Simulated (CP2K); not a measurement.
# Sn2Pt in CP2K: convergence with k mesh

The system is Sn2Pt.

```
Pt Sn
1.0
     4.54316    0.00000    0.00000
     2.27158    3.93449    0.00000
     2.27158    1.31150    3.70948
Pt Sn
1 2
Direct
  0.98380 0.02002 0.99779
  0.75476 0.73359 0.76603
  0.26909 0.22204 0.21903
```

The cell isn't the ideal one: atoms moved at random, drawn with an rms of 0.15 Å.

```yaml
Program: CP2K 2026.2
Task: single point
Functional: PBE
Potentials_or_basis: POTENTIAL_UZH Pt GTH-PBE-q18, Sn GTH-PBE-q4; TZVP-MOLOPT-PBE-GTH basis
Density_cutoff: 6123 eV
k_mesh: 2 × 2 × 2
Occupations: fermi-dirac, width 0.05 eV
Spin: no spin polarisation
```

These are the settings of the first run; the series varies k mesh, with any setting tied to it.

Hardware: 1 thread of Arm Neoverse V2, on a shared host.

```
   k mesh  energy less the tightest run, at zero smearing (meV/atom)  pressure (GPa)  largest force (eV/Å)  SCF cycles  CPU time (s)  peak memory (GiB)
2 × 2 × 2                                                     278.29           10.82                 1.908          16            25               0.34
3 × 3 × 3                                                      86.67           11.25                 1.561          16            26               0.34
4 × 4 × 4                                                      10.03           10.10                 1.868          16            28               0.35
5 × 5 × 5                                                      10.58            9.99                 1.671          16            33               0.36
6 × 6 × 6                                                       7.19           10.13                 1.579          16            39               0.37
7 × 7 × 7                                                       1.73           10.33                 1.629          16            47               0.39
9 × 9 × 9                                                       0.00           10.18                 1.703          16            76               0.45
```

Not settled before the last step: the energy (to 1 meV/atom), the pressure (to 0.1 GPa), the largest force (to 0.005 eV/Å). Meshes of other sizes hit other points, so gaps and Fermi surfaces needn't settle smoothly. The tightest run that finished is the yardstick and may itself not be fully converged.

Caveat, for the tightest run too: the basis of atomic orbitals isn't converged, which shifts pressures, moduli and gaps. Spin-orbit coupling is left out, which matters for the levels of Pt.
